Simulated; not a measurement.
# Fe2N (Pbcn): which magnetic order lies lowest, part 2 of 4

Aim: at the geometry relaxed with parallel moments, start Fe2N (Pbcn) in several magnetic orders and compare their energies.

DFT PBE, scalar-relativistic, plane waves, PAW. The steps go on from the part before.

## Step 3: Antiferromagnetic, in the cell as typed

Contents of input.yaml:

```yaml
crystal:
  lattice:
    - [4.3309525612, 0.0, 0.0]
    - [0.0, 5.4584280776, 0.0]
    - [0.0, 0.0, 4.7364311972]
  atoms:
    - { symbol: Fe, position: [0.2512424477, 0.1269066059, 0.0848375881], spin: 2.5 }
    - { symbol: Fe, position: [0.7512424477, 0.3730933941, 0.9151624119], spin: -2.5 }
    - { symbol: Fe, position: [0.2487575523, 0.3730933941, 0.5848375881], spin: 2.5 }
    - { symbol: Fe, position: [0.7487575523, 0.1269066059, 0.4151624119], spin: -2.5 }
    - { symbol: Fe, position: [0.2512424477, 0.8730933941, 0.5848375881], spin: -2.5 }
    - { symbol: Fe, position: [0.7512424477, 0.6269066059, 0.4151624119], spin: 2.5 }
    - { symbol: Fe, position: [0.2487575523, 0.6269066059, 0.0848375881], spin: -2.5 }
    - { symbol: Fe, position: [0.7487575523, 0.8730933941, 0.9151624119], spin: 2.5 }
    - { symbol: "N", position: [0.5, 0.1348103767, 0.75] }
    - { symbol: "N", position: [0.0, 0.3651896233, 0.25] }
    - { symbol: "N", position: [0.5, 0.8651896233, 0.25] }
    - { symbol: "N", position: [0.0, 0.6348103767, 0.75] }
basis:
  ecutwfc: 420
  ecutrho_ratio: 4
kpoints:
  mp_grid: { grid: [8, 6, 8] }
hamiltonian:
  xc: pbe
scf:
  occupations: { method: gaussian, width: 0.05 }
  lower_state_search: "off"
output:
  forces: true
  stress: true
  eigenvalues: true
  populations: true
magnetization:
  spin_polarized: true
```

Run with:

```console
> dft run input.yaml --threads 4 --pin off --max-ram 10240MiB --backend cpu --events-out ev --progress --plain --runs-dir out
```

The program printed:

```text
Warning: RAYON_NUM_THREADS=4 ignored (pool sized by the plan → 4); use --threads N
Engine: dft, x86_64-unknown-linux-gnu
Pseudopotentials: kind: paw
Pseudopotential: Fe, paw, valence charge 16, recommended cutoff 420 eV (normal), Fe.paw
Pseudopotential: N, paw, valence charge 5, recommended cutoff 420 eV (normal), N.paw
Functional definition: PBE
  parameter kappa = 0.804
  parameter beta = 0.06672455060314922
  exchange = pbe_x(kappa = kappa, mu = beta*pi^2/3)
  correlation = pbe_c(beta = beta)
Crystal: 12 atoms, lattice volume = 111.970 Å³
Basis set: ecut = 420 eV, 2179 PW (Γ), exchange–correlation on 60×80×64 points (8 copies of the dense FFT grid, shifted against one another)
Bands: 101, of which v1, the nominal top of the filled ones, is band 74 counted from 1 (73 counted from 0)
Symmetry: 4 space group operations
Space group: P21/c (ITA 14), of the structure as read, at distance tolerance 4.8e-5 Å
Magnetic group: BNS 60.422 (UNI 520), of the structure as read, at distance tolerance 4.8e-5 Å
k-points: 130 of 384
Non-local potential: Fe, projectors of the file, l = 0: 3, l = 1: 2, l = 2: 3, l = 3: 1
Non-local potential: N, projectors of the file, l = 0: 2, l = 1: 2, l = 2: 1
PAW form: soft (Blöchl's): semilocal exchange-correlation on the pseudo side does not see the compensation charge
PAW one-centre angular grid: Fe, 590 points (default); XC on 64 Gauss nodes
PAW one-centre angular grid: N, 110 points (default); XC on 64 Gauss nodes
Initial density: superposition of atomic densities (chi_scale 0.1, normalization cell, long waves kept (reshape's long-wave potential 0.00 eV rms))
Starting moments: Σ|m| = 20 μB on 8 of 12 sites
Starting magnetic order: altermagnet, d-wave, planar spin-momentum locking; spin-degenerate planes through Γ normal to [0 1 0], [1 0 0] of the run's lattice
Initial wavefunctions: pseudopotential atomic-orbital guess
Functional: x = pbe(κ = 0.804, μ = 0.2195149727645171), c = pbe(β = 0.06672455060314922)
iter 1 solved again at ethr=1.47e-3 eV; its pass at ethr=3.10e-3 eV (dr2=2.17e0 eV) is discarded
SCF iter   1: F=—  HF=-37379.718158 eV  |F-HF|=—  |Δ(HF+E_count)|=         —  Δρ=4.40e-2 (↑4.40e-2 ↓4.40e-2)  dr2=2.16e0  dr2_m=1.15e0  M=-0.000 μB ∫|m|=16.335 μB  β_m=0.30  ethr=1.47e-3  ⟨swp⟩=2.0  Hψ=113333  notcnv=0
preconditioner: auto → Kerker (q_TF=auto, 2.858 Å⁻¹)  [metal: Δε(μ)=0.007 eV  Ē_g=9.182 eV  σ=0.050 eV  W_gap=0.08  n_scr=38 (ndim 8)  ℏωp=32.2 eV  f_vac=0.000  D(μ)=8.27/eV (n_scr^D=86)]
spin=Collinear: Kerker preconditioning applied to the charge; magnetization (m = ρ↑ − ρ↓) channel mixes plain (no charge-response kernel on spin).
SCF iter   2: F=—  HF=-37379.639180 eV  |F-HF|=—  |Δ(HF+E_count)|=   7.90e-2  Δρ=3.13e-2 (↑3.13e-2 ↓3.13e-2)  dr2=4.81e-1  dr2_m=6.74e-1  M=-0.000 μB ∫|m|=16.336 μB  β_m=0.30  ethr=1.46e-3  ⟨swp⟩=2.5  Hψ=39267  notcnv=0
SCF iter   3: F=—  HF=-37379.816081 eV  |F-HF|=—  |Δ(HF+E_count)|=   1.77e-1  Δρ=2.41e-2 (↑2.41e-2 ↓2.41e-2)  dr2=2.58e-1  dr2_m=4.31e-1  M=0.000 μB ∫|m|=16.221 μB  β_m=0.30  ethr=3.25e-4  ⟨swp⟩=2.0  Hψ=31957  notcnv=0  defer=5081
SCF iter   4: F=—  HF=-37379.907445 eV  |F-HF|=—  |Δ(HF+E_count)|=   9.14e-2  Δρ=1.58e-2 (↑1.58e-2 ↓1.58e-2)  dr2=1.75e-2  dr2_m=2.47e-1  M=-0.000 μB ∫|m|=16.151 μB  β_m=0.30  ethr=1.75e-4  ⟨swp⟩=2.2  Hψ=33424  notcnv=0  defer=5106
SCF iter   5: F=—  HF=-37379.977887 eV  |F-HF|=—  |Δ(HF+E_count)|=   7.04e-2  Δρ=1.31e-2 (↑1.31e-2 ↓1.31e-2)  dr2=5.43e-3  dr2_m=1.74e-1  M=0.000 μB ∫|m|=16.018 μB  β_m=0.30  ethr=1.18e-5  ⟨swp⟩=2.0  Hψ=41260  notcnv=0  defer=5106
SCF iter   6: F=—  HF=-37380.020103 eV  |F-HF|=—  |Δ(HF+E_count)|=   4.22e-2  Δρ=1.10e-2 (↑1.10e-2 ↓1.10e-2)  dr2=9.15e-4  dr2_m=1.23e-1  M=-0.000 μB ∫|m|=15.906 μB  β_m=0.30  ethr=3.67e-6  ⟨swp⟩=2.0  Hψ=40031  notcnv=0  defer=5106
SCF iter   7: F=—  HF=-37380.044847 eV  |F-HF|=—  |Δ(HF+E_count)|=   2.47e-2  Δρ=9.51e-3 (↑9.51e-3 ↓9.10e-3)  dr2=3.62e-4  dr2_m=8.88e-2  M=0.003 μB ∫|m|=15.809 μB  β_m=0.30  ethr=6.18e-7  ⟨swp⟩=2.0  Hψ=40588  notcnv=0  defer=5106
SCF iter   8: F=—  HF=-37380.060058 eV  |F-HF|=—  |Δ(HF+E_count)|=   1.52e-2  Δρ=8.08e-3 (↑7.91e-3 ↓8.08e-3)  dr2=2.56e-4  dr2_m=6.56e-2  M=-0.001 μB ∫|m|=15.716 μB  β_m=0.30  ethr=2.45e-7  ⟨swp⟩=2.0  Hψ=40598  notcnv=0  defer=5106
SCF iter   9: F=—  HF=-37380.069747 eV  |F-HF|=—  |Δ(HF+E_count)|=   9.69e-3  Δρ=6.94e-3 (↑6.90e-3 ↓6.94e-3)  dr2=2.93e-4  dr2_m=4.91e-2  M=-0.000 μB ∫|m|=15.633 μB  β_m=0.30  ethr=1.73e-7  ⟨swp⟩=2.0  Hψ=40598  notcnv=0  defer=5106
[... 1 line left out ...]
SCF iter  11: F=—  HF=-37380.080481 eV  |F-HF|=—  |Δ(HF+E_count)|=   4.26e-3  Δρ=5.19e-3 (↑5.19e-3 ↓5.19e-3)  dr2=4.67e-5  dr2_m=2.76e-2  M=0.000 μB ∫|m|=15.492 μB  β_m=0.30  ethr=1.73e-7  ⟨swp⟩=2.0  Hψ=39560  notcnv=0  defer=5106
Mixer restart at iter 11: flushing history
spin-set hold released at iteration 11 (site moments contracting): the magnetisation degrees of freedom join the quasi-Newton model from the next iteration; the mixer history was flushed
SCF iter  12: F=—  HF=-37380.083540 eV  |F-HF|=—  |Δ(HF+E_count)|=   3.06e-3  Δρ=4.58e-3 (↑4.57e-3 ↓4.58e-3)  dr2=7.65e-5  dr2_m=2.15e-2  M=0.000 μB ∫|m|=15.430 μB  β_m=0.31  ethr=3.15e-8  ⟨swp⟩=2.0  Hψ=45707  notcnv=0  defer=5110
SCF iter  13: F=—  HF=-37380.090242 eV  |F-HF|=—  |Δ(HF+E_count)|=   6.70e-3  Δρ=2.68e-3 (↑2.68e-3 ↓2.52e-3)  dr2=7.75e-5  dr2_m=6.93e-3  M=0.001 μB ∫|m|=15.211 μB  β_m=0.71  ethr=3.15e-8  ⟨swp⟩=3.0  Hψ=51432  notcnv=0  defer=5110
SCF iter  14: F=—  HF=-37380.093944 eV  |F-HF|=—  |Δ(HF+E_count)|=   3.70e-3  Δρ=1.89e-3 (↑1.41e-3 ↓1.89e-3)  dr2=1.18e-2  dr2_m=2.41e-4  M=-0.025 μB ∫|m|=14.894 μB  β_m=0.49  ethr=3.15e-8  ⟨swp⟩=3.3  Hψ=51950  notcnv=0  defer=5110
SCF iter  15: F=—  HF=-37380.093326 eV  |F-HF|=—  |Δ(HF+E_count)|=   6.18e-4  Δρ=8.69e-4 (↑8.69e-4 ↓4.70e-4)  dr2=1.46e-3  dr2_m=1.71e-4  M=0.009 μB ∫|m|=14.907 μB  β_m=0.59  ethr=3.15e-8  ⟨swp⟩=2.6  Hψ=46251  notcnv=0  defer=5110
SCF iter  16: F=—  HF=-37380.093537 eV  |F-HF|=—  |Δ(HF+E_count)|=   2.10e-4  Δρ=2.28e-4 (↑2.28e-4 ↓1.44e-4)  dr2=8.17e-5  dr2_m=1.65e-5  M=0.002 μB ∫|m|=14.857 μB  β_m=0.66  ethr=3.15e-8  ⟨swp⟩=2.1  Hψ=39964  notcnv=0  defer=5110
SCF iter  17: F=—  HF=-37380.093552 eV  |F-HF|=—  |Δ(HF+E_count)|=   1.58e-5  Δρ=9.30e-5 (↑8.94e-5 ↓9.30e-5)  dr2=1.75e-5  dr2_m=2.17e-6  M=0.000 μB ∫|m|=14.845 μB  β_m=0.62  ethr=3.15e-8  ⟨swp⟩=2.0  Hψ=33075  notcnv=0  defer=5110
SCF iter  18: F=—  HF=-37380.093553 eV  |F-HF|=—  |Δ(HF+E_count)|=   3.63e-7  Δρ=2.73e-5 (↑2.73e-5 ↓2.71e-5)  dr2=5.87e-7  dr2_m=4.68e-7  M=-0.000 μB ∫|m|=14.842 μB  β_m=0.81  ethr=1.18e-8  ⟨swp⟩=2.0  Hψ=31464  notcnv=0  defer=5110
SCF iter  19: F=-37380.093554 eV  HF=-37380.093554 eV  |F-HF|=3.65e-9  |Δ(HF+E_count)|=   9.34e-7  Δρ=6.24e-6 (↑5.24e-6 ↓6.24e-6)  dr2=4.32e-8  dr2_m=1.86e-8  M=0.000 μB ∫|m|=14.842 μB  ethr=6.76e-11  ⟨swp⟩=8.2  Hψ=129088  notcnv=0
SCF 1 converged in 19 iterations: F = -37380.093554 eV  dr2 = 4.32e-8
SCF converged after 19 iterations
Magnetization: 0.0000 μB (74.0000 up, 74.0000 down)
Absolute magnetization: 14.8477 μB (∫|ρ↑−ρ↓|, with the PAW one-centre terms)
Spin contamination: 5.8906 ħ² per cell (⟨S²⟩ above its minimum at these occupations)
Per-site moments (μB) at R_I (Å): [(1.5924375131896908, 0.7703550012084419), (-1.5924313003299544, 0.770355001208442), (1.5924375131896904, 0.7703550012084419), (-1.5924313003299544, 0.7703550012084419), (-1.5924313003299562, 0.7703550012084421), (1.5924375131896895, 0.7703550012084419), (-1.5924313003299535, 0.7703550012084419), (1.5924375131896915, 0.7703550012084422), (-9.594149603923488e-7, 0.7703550012084419), (-9.594149605850187e-7, 0.7703550012084419), (-9.594149606179753e-7, 0.7703550012084419), (-9.594149607666014e-7, 0.7703550012084421)]
Free energy (F): -37380.093554 eV
Harris-Foulkes:  -37380.093554 eV  (|F-HF|=3.65e-9)
Internal energy: -37380.082095 eV  (E = F + TS)
E sigma→0 (E₀):  -37380.087824 eV
Entropy (-TS):   -0.011459 eV (-0.955 meV/atom)
Fermi energy:    18.513263 eV
--- Per-component energies (eV) ---
  E_band       = -1636.586781
  E_kinetic    = 3340.906399
  E_local      = -17834.343708  (includes V_loc(G=0)·N_el)
  E_nonlocal   = 1934.020672
  E_hartree    = 7451.749349
  E_xc         = -1185.305162
  E_vxc        = -1523.261868  (∫ρ·V_xc dr)
  E_paw        = -11434.942056  (= ΣΔE_a)
  E_vpaw       = -2457.410185  (= ΣTr[D̂ρ^β])
  E_aug_tail   = 0.007956  (compensation charges beyond the density's cutoff)
  E_ewald      = -19652.175545
  E_smearing   = -0.011459  (= −TS)
  E_closure    = -0.000000  (closes the sum)
  Σ components = -37380.093554   (vs F -37380.093554, Δ=0.00e0)
--- Forces (eV/Å), atoms counted from 1 ---
  atom   1  Fe    -0.31278771    -0.29996465     0.05907139
  atom   2  Fe    -0.31278794     0.29996746    -0.05905197
  atom   3  Fe     0.31278771     0.29996465     0.05907139
  atom   4  Fe     0.31278794    -0.29996746    -0.05905197
  atom   5  Fe    -0.31278794     0.29996746     0.05905197
  atom   6  Fe    -0.31278771    -0.29996465    -0.05907139
  atom   7  Fe     0.31278794    -0.29996746     0.05905197
  atom   8  Fe     0.31278771     0.29996465    -0.05907139
  atom   9  N     -0.00001607    -0.27179761     0.00001744
  atom  10  N      0.00001607     0.27179761     0.00001744
  atom  11  N      0.00001607     0.27179761    -0.00001744
  atom  12  N     -0.00001607    -0.27179761    -0.00001744
  max |Σ_I F_I| component: 5.55e-17 eV/Å
--- Stress (GPa, compression-positive) ---
        6.195597       0.000172       0.000000
        0.000172       0.740327       0.000000
        0.000000       0.000000       4.282330
  P = ⅓ Tr σ = 3.7394 GPa (37.394 kbar)
--- Band table (eV; the first three rows and the last of 260) ---
  k-point 0 ↑: bands = ["-69.8872", "-69.8770", "-69.8757", "-69.8659", "-67.8633", "-67.8528", "-67.8514", "-67.8409", "-36.1937", "-36.1722", "-36.1309", "-36.1133", "-35.9523", "-35.9377", "-35.9109", "-35.9010", "-35.8438", "-35.8191", "-35.7961", "-35.7792", "-34.2923", "-34.2738", "-34.2280", "-34.2093", "-33.9892", "-33.9764", "-33.9449", "-33.9340", "-33.7813", "-33.7645", "-33.7269", "-33.7139", "0.4104", "1.9345", "1.9505", "2.0397", "9.6744", "10.2011", "10.2958", "11.1001", "11.3165", "11.7552", "11.7575", "12.2277", "12.2766", "12.3121", "12.4431", "12.7981", "13.3461", "14.4978", "14.7718", "14.9181", "15.1784", "15.2713", "15.4264", "15.5349", "15.8548", "16.2255", "16.2594", "16.4390", "16.5288", "16.5815", "16.6190", "16.8521", "16.8926", "16.9687", "17.2986", "17.5090", "17.9645", "18.0824", "18.1270", "18.1364", "18.2606", "18.5391", "18.7353", "18.9389", "19.0731", "19.1073", "19.2174", "19.3296", "19.4114", "19.6466", "19.9718", "20.0122", "20.1519", "20.5785", "20.7242", "20.7419", "21.1261", "21.7833", "23.4673", "24.1788", "25.0851", "26.4421", "27.1680", "27.6653", "27.6664", "28.2607", "28.5540", "28.6358", "29.3689"]
[... 3 lines left out ...]
--- Löwdin populations: 12 sites ---
  site symbol       q [e]    m [muB]
     0     Fe     15.5079     1.7516
     1     Fe     15.5079    -1.7516
     2     Fe     15.5079     1.7516
     3     Fe     15.5079    -1.7516
     4     Fe     15.5079    -1.7516
     5     Fe     15.5079     1.7516
     6     Fe     15.5079    -1.7516
     7     Fe     15.5079     1.7516
     8      N      5.6455    -0.0000
     9      N      5.6455    -0.0000
    10      N      5.6455    -0.0000
    11      N      5.6455    -0.0000
  spilling = 0.009152 (of n_electrons = 148.000000)
```

Run time: 3.8 min. Hardware: 4 threads of Intel Xeon at 2.50GHz (Skylake/Cascade Lake), shared host; peak memory 2.1 GiB.

In short: volume 9.331 Å³/atom, pressure 3.74 GPa, metallic, moments in the atoms' spheres Fe 1.59, -1.59 μB.

In this order, neighbours among magnetic atoms: 4 of 12 parallel, 4 of 6 parallel (shell by shell, nearest first).

(Continued in part 3 of 4.)
